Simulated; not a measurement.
This script drives the DFT code, driven from Python.

Script `run_eps.py`:
```python
# -*- coding: utf-8 -*-
"""Response of CsCdF3 to an electric field."""

import warnings

import dft
import numpy as np


def main():
    warnings.simplefilter("ignore", dft.DeckWarning)

    cell = (
        dft.Lattice.of([4.486811, 0.0, 0.0], [0.0, 4.486811, 0.0], [0.0, 0.0, 4.486811])
        .atom("Cs", [0.0, 0.0, 0.0])
        .atom("Cd", [0.5, 0.5, 0.5])
        .atom("F", [0.0, 0.5, 0.5])
        .atom("F", [0.5, 0.0, 0.5])
        .atom("F", [0.5, 0.5, 0.0])
    )

    # an insulator: whole occupations
    setup = cell.calculation()
    setup = setup.functional("lda")
    setup = setup.basis(450).kpoints(4)
    setup = setup.occupations("fixed").dielectric()
    done = setup.run(threads=1, pin="off")
    response = done.dielectric
    eps = np.asarray(response.eps_inf)

    print(f"mean eps_inf {np.trace(eps) / 3:.3f}, fraction of exact exchange 1/eps = {3 / np.trace(eps):.3f}")
    print(np.array2string(eps, precision=3, suppress_small=True))
    for site, z in zip(done.lattice.sites, response.zstar_e):
        print(f"{site.symbol:2s} Z* trace/3 = {np.trace(z) / 3:+.3f} e")
    print(f"charge neutrality missed by {response.zstar_sum_residual_pre_e:.4f} e before the sum rule")


if __name__ == "__main__":
    main()
```

It is started by `python run_eps.py`. Estimate its wall time and peak memory on 1 thread of Arm Neoverse V2, on a shared host.

It took about 34 s, with a peak of 0.64 GiB, for 1 run of the engine.

```console
$ python run_eps.py
mean eps_inf 2.724, fraction of exact exchange 1/eps = 0.367
[[2.724 0.    0.   ]
 [0.    2.724 0.   ]
 [0.    0.    2.724]]
Cs Z* trace/3 = +1.347 e
Cd Z* trace/3 = +2.467 e
F  Z* trace/3 = -1.271 e
F  Z* trace/3 = -1.271 e
F  Z* trace/3 = -1.271 e
charge neutrality missed by 0.0017 e before the sum rule
```

Under fixed occupations the level called the Fermi level is the highest filled one on the SCF mesh; off the mesh a filled band can lie a little above it. Pressure is positive in compression. The structure comes from a database of computed cells and needn't be a stable or known phase. This is the electronic (clamped-ion) response; a semilocal gap that is too small tends to raise it. 
